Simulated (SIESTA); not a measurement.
WO3:

```
W O
1.0
     3.80620    0.00000    0.00000
     0.00000    3.80620    0.00000
     0.00000    0.00000    3.80620
W O
1 3
Direct
  0.00000 0.00000 0.00000
  0.50000 0.00000 0.00000
  0.00000 0.50000 0.00000
  0.00000 0.00000 0.50000
```

The cell comes from a database or a generator and needn't be the stable form of this composition.

Base run:

```yaml
Program: SIESTA 5.4.2
Functional: BLYP
Potentials_or_basis: PseudoDojo 0.4 standard (PBE files)
Basis: DZP (energy shift 0.003 Ry; two zetas on semicore shells)
Grid_cutoff: 800 Ry
Energy_shift: 0.003 Ry
k_mesh: 7 × 7 × 7
Occupations: fermi-dirac, width 0.05 eV
Spin: no spin polarisation
```

Its results: band gap on the k mesh 0.45 eV, indirect (least direct gap 1.26 eV); pressure 17.2 GPa.

**Question.** The run is repeated on the same cell with these changes: functional from BLYP to vdW-DF-cx. What comes out?

**Answer.** Band gap on the k mesh 0.40 eV, indirect (least direct gap 1.21 eV); pressure 8.4 GPa.

Caveats: short orbitals over semicore shells can move pressures by several GPa; the potentials were made for another functional, which shifts forces and pressure; spin-orbit coupling is left out, which moves the levels of the heavy elements; the basis of atomic orbitals isn't converged, which shifts pressures, moduli and gaps.

A k mesh can miss the band edges.

Wall-clock times with 4 atoms in the input: BLYP band structure, 81 s; vdW-DF-cx band structure, 2.9 min. They ran on one thread of AMD EPYC 7R43 (Zen 3). Launch command: `siesta < WO3.fdf > WO3.out 2>&1`. The times give a sense of scale, and aren't a controlled comparison. The hosts were shared with other jobs.
